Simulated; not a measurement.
The following input was run with an electronic-structure code.

```yaml
crystal:
  lattice:
    - [4.6766483465, 0.0872230397, 0.008291686]
    - [0.0872230397, 4.6766483465, -0.008291686]
    - [0.0094871711, -0.0094871711, 5.193675822]
  atoms:
    - { symbol: Rb, position: [0.5, 0.5, 0.5] }
    - { symbol: C, position: [-0.0017811656, 0.0017811656, 0.626933132] }
    - { symbol: C, position: [0.0017811656, -0.0017811656, 0.373066868] }
    - { symbol: Au, position: [0.0, 0.0, 0.0] }
basis:
  ecutwfc: 420
kpoints:
  mp_grid: { grid: [6, 6, 6] }
hamiltonian:
  xc: pbe
scf:
  occupations: { method: gaussian, width: 0.02 }
output:
  forces: true
  stress: true
  eigenvalues: true
```

Run as
```bash
dft run input.yaml --threads 1 --pin off --max-ram 1331MiB --backend cpu --events-out ev --progress --plain --runs-dir out
```

Theory: DFT PBE, scalar-relativistic, plane waves, PAW.

Abridged output:

```
Pseudopotentials: kind: paw
Pseudopotential: Rb, paw, valence charge 9, recommended cutoff 420 eV (normal)
Pseudopotential: C, paw, valence charge 4, recommended cutoff 420 eV (normal)
Pseudopotential: Au, paw, valence charge 19, recommended cutoff 420 eV (normal)
Functional definition: PBE
Crystal: 4 atoms, lattice volume = 113.551 Å³
Basis set: ecut = 420 eV, 2217 PW (Γ), exchange–correlation on 64×64×72 points (8 copies of the dense FFT grid, shifted against one another)
Bands: 22, of which v1, the nominal top of the filled ones, is band 18 counted from 1 (17 counted from 0)
Symmetry: 4 space group operations
Space group: C2/m (ITA 12), of the structure as read, at distance tolerance 4.8e-5 Å
k-points: 68 of 216
Initial density: superposition of atomic densities (neutral atoms: chi_scale 0, normalization atom), corrected by the library's trained network
Initial wavefunctions: pseudopotential atomic-orbital guess
Functional: x = pbe(κ = 0.804, μ = 0.21951497), c = pbe(β = 0.06672455)
SCF iter   1: F=—  HF=-16917.716113 eV  |F-HF|=—  |Δ(HF+E_count)|=         —  Δρ=2.11e-3  dr2=4.54e-3  ethr=1.77e-3  ⟨swp⟩=6.8  Hψ=7592  notcnv=0
SCF iter   2: F=—  HF=-16917.717501 eV  |F-HF|=—  |Δ(HF+E_count)|=   1.39e-3  Δρ=1.04e-3  dr2=8.15e-4  ethr=1.26e-5  ⟨swp⟩=2.1  Hψ=3207  notcnv=0
SCF iter   3: F=—  HF=-16917.717898 eV  |F-HF|=—  |Δ(HF+E_count)|=   3.96e-4  Δρ=2.85e-4  dr2=1.03e-4  ethr=2.26e-6  ⟨swp⟩=2.4  Hψ=2560  notcnv=0
SCF iter   4: F=—  HF=-16917.717911 eV  |F-HF|=—  |Δ(HF+E_count)|=   1.31e-5  Δρ=9.29e-5  dr2=1.19e-5  ethr=2.86e-7  ⟨swp⟩=2.2  Hψ=2249  notcnv=0
SCF iter   5: F=—  HF=-16917.717930 eV  |F-HF|=—  |Δ(HF+E_count)|=   1.89e-5  Δρ=3.34e-5  dr2=1.44e-6  ethr=3.29e-8  ⟨swp⟩=2.4  Hψ=2327  notcnv=0
SCF iter   6: F=-16917.717931 eV  HF=-16917.717931 eV  |F-HF|=8.88e-8  |Δ(HF+E_count)|=   8.72e-7  Δρ=7.32e-6  dr2=6.84e-8  ethr=2.78e-10  ⟨swp⟩=5.0  Hψ=8348  notcnv=0
SCF 1 converged in 6 iterations: F = -16917.717931 eV  dr2 = 6.84e-8
SCF converged after 6 iterations
Free energy (F): -16917.717931 eV
Harris-Foulkes:  -16917.717931 eV  (|F-HF|=8.88e-8)
Internal energy: -16917.717931 eV  (E = F + TS)
E sigma→0 (E₀):  -16917.717931 eV
Fermi energy:    4.503127 eV
--- Per-component energies (eV) ---
  E_band       = -610.240730
  E_kinetic    = 967.860625
  E_local      = -4518.825967  (includes V_loc(G=0)·N_el)
  E_nonlocal   = 298.984671
  E_hartree    = 1789.297739
  E_xc         = -452.391024
  E_vxc        = -527.716755  (∫ρ·V_xc dr)
  E_paw        = -12520.912824  (= ΣΔE_a)
  E_vpaw       = -409.140832  (= ΣTr[D̂ρ^β])
  E_aug_tail   = 0.001453  (compensation charges beyond the density's cutoff)
  E_ewald      = -2481.732603
  E_smearing   =  0.000000  (= −TS)
--- Forces (eV/Å), atoms counted from 1 ---
  atom   1  Rb     0.00000000     0.00000000     0.00000000
  atom   2  C      0.07669361    -0.07669361    -5.25534792
  atom   3  C     -0.07669361     0.07669361     5.25534792
  atom   4  Au     0.00000000     0.00000000     0.00000000
--- Stress (GPa, compression-positive) ---
       -0.454331      -0.304223       0.119095
       -0.304223      -0.454331      -0.119095
        0.119095      -0.119095      -3.383495
  P = ⅓ Tr σ = -1.4307 GPa (-14.307 kbar)
--- Band table (eV; the first three rows and the last of 68) ---
  k-point 0: bands = ["-101.0134", "-52.8411", "-52.2477", "-52.2400", "-22.4211", "-9.0868", "-6.6003", "-6.4531", "-6.4483", "-3.0990", "-1.4122", "0.0441", "0.0634", "0.9282", "1.0651", "1.2055", "1.9653", "1.9865", "8.5320", "8.9047", "9.3806", "9.5221"]
  k-point 1: bands = ["-101.0134", "-52.8411", "-52.2477", "-52.2400", "-22.4209", "-9.0105", "-6.6146", "-6.4530", "-6.4480", "-3.8191", "-0.5457", "-0.1385", "-0.1287", "0.9310", "1.0665", "1.2398", "2.3663", "2.3781", "8.5011", "8.5673", "8.6584", "8.9406"]
  k-point 2: bands = ["-101.0134", "-52.8411", "-52.2477", "-52.2400", "-22.4204", "-8.8377", "-6.6468", "-6.4529", "-6.4472", "-4.6834", "-0.4048", "-0.4044", "0.6482", "0.9367", "1.0691", "1.3190", "3.1778", "3.1820", "7.2393", "7.3922", "8.5688", "9.0093"]
  k-point 67: bands = ["-101.0134", "-52.8412", "-52.2477", "-52.2400", "-22.4119", "-8.7107", "-6.6060", "-6.5617", "-6.5584", "-5.0344", "-0.5845", "-0.5714", "0.9694", "1.1508", "1.5275", "1.8699", "3.5384", "3.5640", "5.3262", "5.3549", "10.3138", "10.7260"]
```

The calculation finished and met its thresholds.

Spin–orbit coupling is left out, which can shift energies with elements as heavy as these.

The PBE single point behind this (4 atoms in its input) took 14 s of wall time on one thread (processor not recorded). The program was a development build.
